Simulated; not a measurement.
# ZnAg under changes of volume

One of the cells (15.717 Å³/atom); the others are scaled copies at fixed shape and fractional positions:

```xyz
2
Lattice="3.1560 0.0000 0.0000 0.0000 3.1560 0.0000 0.0000 0.0000 3.1560" Properties=species:S:1:pos:R:3 pbc="T T T"
Ag    0.0000    0.0000    0.0000
Zn    1.5780    1.5780    1.5780
```

- Program: an electronic-structure code
- Functional: PBE
- Potentials or basis: all-electron LAPW, scalar-relativistic
- Cutoff: 281 eV (chosen from the basis error)
- Basis error allowed: 0.0005 eV/atom
- k mesh: 8 × 8 × 8
- Occupations: fermi-dirac, width 0.05 eV
- Spin: no spin polarisation

```tsv
volume (Å³/atom)	energy over the lowest point (meV/atom)	pressure (GPa)
14.774	41.90	10.6
15.089	23.94	7.7
15.403	?	?
15.717	3.58	2.8
16.032	0.00	0.8
16.346	0.14	-1.0
16.660	3.55	-2.5
```

What does the run at 15.403 Å³/atom give?

Energy over the lowest point 11.38 meV/atom; pressure 5.1 GPa.

Worked out: A Birch-Murnaghan fit of order 3 (a polynomial in V^(-2/3)) to the other rows has its minimum at 16.18 Å³/atom with B0 = V·E''(V) = 92 GPa and B' = 5.3. It gives 11.39 meV/atom at 15.403 Å³/atom, against the run's 11.38, and -dE/dV = 5.1 GPa, against 5.1.

Energies are extrapolated to zero smearing.

The runs don't all hold the same shells in valence.

Run times: 7 timed runs behind this (PBE single point; inputs of 2 atoms) took 9.5 to 15 s of wall time each (median 12 s), on one thread of Intel Xeon Platinum 8488C (Sapphire Rapids). Launch command: `dft run input.yaml --threads 1 --pin off --max-ram 3072MiB --backend cpu --events-out ev --progress --plain --runs-dir out`. The hosts were shared, so the times are rough. The program was a development build.
